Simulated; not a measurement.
YbNi2:

```
Yb Ni
1.0
     0.00000    3.54950    3.54950
     3.54950    0.00000    3.54950
     3.54950    3.54950    0.00000
Yb Ni
2 4
Direct
  0.75000 0.75000 0.75000
  0.50000 0.50000 0.50000
  0.12500 0.62500 0.12500
  0.12500 0.12500 0.62500
  0.62500 0.12500 0.12500
  0.12500 0.12500 0.12500
```

- Program: an electronic-structure code
- Task: relaxation of cell and atoms
- Functional: revPBE
- Dispersion: D3(BJ)
- Potentials or basis: built-in PAW
- Cutoff: 420 eV (not typed: the program's choice for these potentials)
- k mesh: 7 × 7 × 7
- Occupations: fermi-dirac, width 0.05 eV
- Spin: collinear spin, ferromagnetic start
- Starting moments: [1.0, 1.0, 1.0, 1.0, 1.0, 1.0] μB

At the start: volume 14.91 Å³/atom.

Question: How do energy, volume and symmetry change on relaxing?

Answer: It ends after 4 steps and the volume is 14.33 Å³/atom (-3.9 %); space group Fd-3m (No. 227, to 0.05 Å); moment 0.00 μB per cell.

The path:
| step | energy change (eV) | largest force (eV/Å) | volume (Å³) |
| --- | --- | --- | --- |
| 1 | 0.0000 | 0.0000 | 89.44 |
| 2 | -0.0498 | 0.0000 | 86.24 |
| 3 | -0.0502 | 0.0000 | 85.97 |
| 4 | -0.0490 | 0.0000 | 85.97 |

Final structure:
```cif
data_structure
_symmetry_space_group_name_H-M 'P 1'
_symmetry_Int_Tables_number 1
_cell_length_a 4.9539
_cell_length_b 4.9539
_cell_length_c 4.9539
_cell_angle_alpha 60.000
_cell_angle_beta 60.000
_cell_angle_gamma 60.000
_cell_volume 85.97
loop_
_atom_site_label
_atom_site_type_symbol
_atom_site_fract_x
_atom_site_fract_y
_atom_site_fract_z
_atom_site_occupancy
Yb1 Yb 0.75000 0.75000 0.75000 1
Yb2 Yb 0.50000 0.50000 0.50000 1
Ni1 Ni 0.12500 0.62500 0.12500 1
Ni2 Ni 0.12500 0.12500 0.62500 1
Ni3 Ni 0.62500 0.12500 0.12500 1
Ni4 Ni 0.12500 0.12500 0.12500 1
```

Caveat: the plane-wave basis is chosen anew once the cell has moved, so the energies of steps on either side of that aren't comparable; without U or exact exchange the f levels are misplaced, which can close gaps and shift moments and volumes; the PAW data sets come from PBE, with cores solved anew for the run's functional, which leaves a small shift of forces and pressure; the starting moments weren't kept.

Cost: the revPBE+D3(BJ) cell relaxation behind this (6 atoms in its input) needed 91 s of wall time on 2 threads of Arm Neoverse V1, with a peak memory of 0.58 GiB. Launch command: `dft run input.yaml --threads 2 --pin off --max-ram 5120MiB --backend cpu --events-out ev --progress --plain --runs-dir out`. The host was shared with other jobs. The program was a development build.
